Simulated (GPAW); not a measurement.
The system is ZnS (Wurtzite-2H).

```
CELL_PARAMETERS angstrom
3.81100 0.00000 0.00000
-1.90550 3.30042 0.00000
0.00000 0.00000 6.23400
ATOMIC_POSITIONS crystal
Zn 0.66667 0.33333 0.50000
Zn 0.33333 0.66667 0.00000
S 0.66667 0.33333 0.88500
S 0.33333 0.66667 0.38500
```

| Item | Value |
| --- | --- |
| Program | GPAW 26.7.0 |
| Task | relaxation of cell and atoms |
| Functional | TPSS |
| Potentials or basis | GPAW PAW data sets (gpaw-data 1.2.1) |
| Cutoff | 600 eV |
| Basis | pw |
| k mesh | 6 × 6 × 3 |
| Occupations | fermi-dirac, width 0.05 eV |
| Spin | no spin polarisation |

At the start: pressure 2.4 GPa; volume 19.60 Å³/atom.

Q: How do energy, volume and symmetry change on relaxing?

A: Over 22 steps the energy falls by 9.6 meV/atom and the volume is 20.19 Å³/atom (+3.0 %); space group P6_3mc (No. 186, to 0.05 Å).

Step by step:
| step | energy change (eV) | largest force (eV/Å) | pressure (GPa) | volume (Å³) |
| --- | --- | --- | --- | --- |
| 1 | 0.0000 | 0.3251 | 2.39 | 78.41 |
| 2 | -0.0071 | 0.2891 | 2.18 | 78.58 |
| 3 | -0.0184 | 0.2192 | 1.80 | 78.91 |
| 4 | -0.0294 | 0.1209 | 1.30 | 79.38 |
| 5 | -0.0357 | 0.0053 | 0.74 | 79.96 |
| 6 | -0.0358 | 0.1018 | 0.15 | 80.62 |
| 7 | -0.0359 | 0.0980 | 0.14 | 80.62 |
| 8 | -0.0362 | 0.0906 | 0.14 | 80.63 |
| 9 | -0.0366 | 0.0799 | 0.13 | 80.64 |
| 10 | -0.0370 | 0.0664 | 0.12 | 80.65 |
| 11 | -0.0375 | 0.0507 | 0.10 | 80.66 |
| 12 | -0.0379 | 0.0333 | 0.09 | 80.68 |
| 13 | -0.0381 | 0.0150 | 0.07 | 80.69 |
| 14 | -0.0383 | 0.0052 | 0.05 | 80.72 |
| 15 | -0.0383 | 0.0248 | 0.03 | 80.74 |
| 16 | -0.0383 | 0.0245 | 0.03 | 80.74 |
| 17 | -0.0383 | 0.0241 | 0.03 | 80.74 |
| 18 | -0.0383 | 0.0234 | 0.03 | 80.74 |
| 19 | -0.0383 | 0.0225 | 0.03 | 80.75 |
| 20 | -0.0383 | 0.0214 | 0.03 | 80.75 |
| 21 | -0.0383 | 0.0201 | 0.02 | 80.75 |
| 22 | -0.0383 | 0.0187 | 0.02 | 80.75 |

Final structure:
```yaml
crystal:
  lattice:
    - [3.85201, 0.00000, 0.00000]
    - [-1.92601, 3.33594, 0.00000]
    - [0.00000, 0.00000, 6.28390]
  atoms:
    - { symbol: Zn, position: [0.66667, 0.33333, 0.50444] }
    - { symbol: Zn, position: [0.33333, 0.66667, 0.00444] }
    - { symbol: S, position: [0.66667, 0.33333, 0.88057] }
    - { symbol: S, position: [0.33333, 0.66667, 0.38057] }
```

Caveat: the real-space grid changes only in steps as the cell moves; the PAW data sets were made with another functional, which shifts forces and pressure a little.

Timing: the TPSS cell relaxation behind this (4 atoms in its input) took 31 min on one thread of AMD EPYC 7R13 (Zen 3). The host was shared, so the time is rough.
